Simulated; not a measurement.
input.yaml for KP

```yaml
crystal:
  lattice:
    - [2.3489387663, 1.356160429, 3.9721190626]
    - [-2.3489387663, 1.356160429, 3.9721190626]
    - [0.0, -2.7123208581, 3.9721190626]
  atoms:
    - { symbol: K, position: [0.0, 0.0, 0.0] }
    - { symbol: P, position: [0.5, 0.5, 0.5], spin: 1.68 }
basis:
  ecutwfc: "34 Ry"
kpoints:
  mp_grid: { grid: [6, 6, 6] }
hamiltonian:
  xc: pbe
scf:
  occupations: { method: gaussian, width: 0.1 }
  lower_state_search: "off"
output:
  forces: true
  stress: true
  eigenvalues: true
  populations: true
magnetization:
  spin_polarized: true
```

Command:

```bash
dft run input.yaml --threads 1 --pin off --max-ram 1331MiB --backend cpu --events-out ev --progress --plain --runs-dir out
```

From the log (HF is the Harris–Foulkes energy, dr2 the density residual in eV):

```text
Pseudopotential: K, paw, valence charge 9, recommended cutoff 420 eV (normal)
Pseudopotential: P, paw, valence charge 5, recommended cutoff 420 eV (normal)
Crystal: 2 atoms, lattice volume = 75.920 Å³
Basis set: ecut = 462.5935 eV, 1747 PW (Γ), exchange–correlation on 72×72×72 points (8 copies of the dense FFT grid, shifted against one another)
Bands: 12, of which v1, the nominal top of the filled ones, is band 7 counted from 1 (6 counted from 0)
Symmetry: 12 space group operations
Space group: R-3m (ITA 166), of the structure as read, at distance tolerance 4.2e-5 Å
k-points: 32 of 216
Initial density: superposition of atomic densities
Starting moments: Σ|m| = 1.68 μB on 1 of 2 sites
SCF iter   1: HF=-2292.424747 eV  Δρ=9.83e-3 (↑9.83e-3 ↓7.82e-3) dr2=2.98e-1  dr2_m=9.04e-3  M=1.999 μB ∫|m|=1.999 μB
SCF iter   2: HF=-2292.353318 eV  Δρ=3.98e-3 (↑3.98e-3 ↓3.64e-3) dr2=6.78e-2  dr2_m=2.06e-4  M=2.000 μB ∫|m|=2.001 μB
SCF iter   3: HF=-2292.333824 eV  Δρ=1.49e-3 (↑1.49e-3 ↓1.31e-3) dr2=5.90e-3  dr2_m=5.63e-5  M=2.000 μB ∫|m|=2.002 μB
SCF iter   4: HF=-2292.337046 eV  Δρ=3.97e-4 (↑3.97e-4 ↓3.04e-4) dr2=3.17e-4  dr2_m=3.25e-6  M=2.000 μB ∫|m|=2.001 μB
   ...
SCF iter   9: HF=-2292.337594 eV  Δρ=9.67e-6 (↑9.67e-6 ↓3.23e-6) dr2=1.08e-7  dr2_m=2.39e-8  M=2.000 μB ∫|m|=2.001 μB
SCF iter  10: F=-2292.337594 eV  HF=-2292.337594 eV  Δρ=3.53e-6 (↑3.53e-6 ↓3.20e-6) dr2=8.01e-10  dr2_m=7.75e-9  M=2.000 μB ∫|m|=2.001 μB
SCF iter  11: F=-2292.337594 eV  HF=-2292.337594 eV  Δρ=1.30e-6 (↑1.30e-6 ↓1.08e-6) dr2=5.28e-10  dr2_m=9.13e-10  M=2.000 μB ∫|m|=2.001 μB
SCF 1 converged in 11 iterations: F = -2292.337594 eV  dr2 = 5.28e-10
SCF converged after 11 iterations
Magnetization: 2.0000 μB (8.0000 up, 6.0000 down)
Absolute magnetization: 2.0014 μB (∫|ρ↑−ρ↓|, with the PAW one-centre terms)
Per-site moments (μB) at R_I (Å): [(0.0533, 1.3867), (1.5272, 1.3867)]
Free energy (F): -2292.337594 eV
E sigma→0 (E₀):  -2292.336292 eV
Entropy (-TS):   -0.002603 eV (-1.302 meV/atom)
Fermi energy:    2.124932 eV
--- Forces (eV/Å), atoms counted from 1 ---
  atom   1  K     -0.00000000     0.00000000     0.00000000
  atom   2  P     -0.00000000     0.00000000     0.00000000
--- Stress (GPa, compression-positive) ---
        0.003335      -0.000000       0.000000
       -0.000000       0.003335       0.000000
        0.000000       0.000000      -0.132117
  P = ⅓ Tr σ = -0.0418 GPa (-0.418 kbar)
```

Settings here are deliberately varied, not converged.

Timing: of two timed runs behind this (PBE single point; inputs of 2 atoms), the shorter needed 11 s of wall time and the longer 12 s, on one thread (processor not recorded). The program was a development build.
